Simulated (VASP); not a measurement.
CaHg:

```
Hg Ca
1.0
     3.75465    0.00000    0.00000
     0.00000    3.75465    0.00000
     0.00000    0.00000    3.75465
Hg Ca
1 1
Cartesian
  1.8773 1.8773 1.8773
  0.0000 0.0000 0.0000
```

The cell comes from a database or a generator and needn't be the stable form of this composition.

```yaml
Program: VASP 6.6.1
Task: single point
Functional: LDA
Potentials_or_basis: VASP PAW LDA potentials, release 64 (Hg, Ca_pv)
Cutoff: 900 eV
k_mesh: 17 × 17 × 17
Occupations: methfessel-paxton, width 0.1 eV
Spin: no spin polarisation
```

On this cell: pressure -3.3 GPa; largest force zero by symmetry; band gap on the k mesh none (metal or under the smearing width).

The same run follows on a disturbed copy (grid = ENCUT=900 k=17x17x17 ISMEAR=1 SIGMA=0.1 PREC=Accurate EDIFF=1e-08 LREAL=False ADDGRID=False LASPH=True; atoms moved at random, drawn with an rms of 0.1 Å):

```
Hg Ca
1.0
     3.75465    0.00000    0.00000
     0.00000    3.75465    0.00000
     0.00000    0.00000    3.75465
Hg Ca
1 1
Direct
  0.48844 0.50159 0.50857
  0.98027 0.97647 0.99374
```

Q: What does the disturbed cell give?

A: The energy (extrapolated to zero smearing) moves by +5.5 meV/atom; pressure -3.2 GPa; largest force 0.195 eV/Å; band gap on the k mesh none (metal or under the smearing width).

Forces on the atoms (eV/Å):
```
Hg  -0.053 -0.161 -0.097
Ca   0.053  0.161  0.097
```

Stress tensor (GPa, compression positive):
```
-3.15  0.06  0.04
 0.06 -3.19  0.11
 0.04  0.11 -3.16
```

Cost: of two timed runs behind this (LDA single point; inputs of 2 atoms), the shorter took 5.1 min of wall time and the longer 83 min, on one MPI rank of AMD EPYC 7R43 (Zen 3). Launch command: `mpirun -np 1 vasp_std > vasp.out`. The hosts were shared with other jobs.
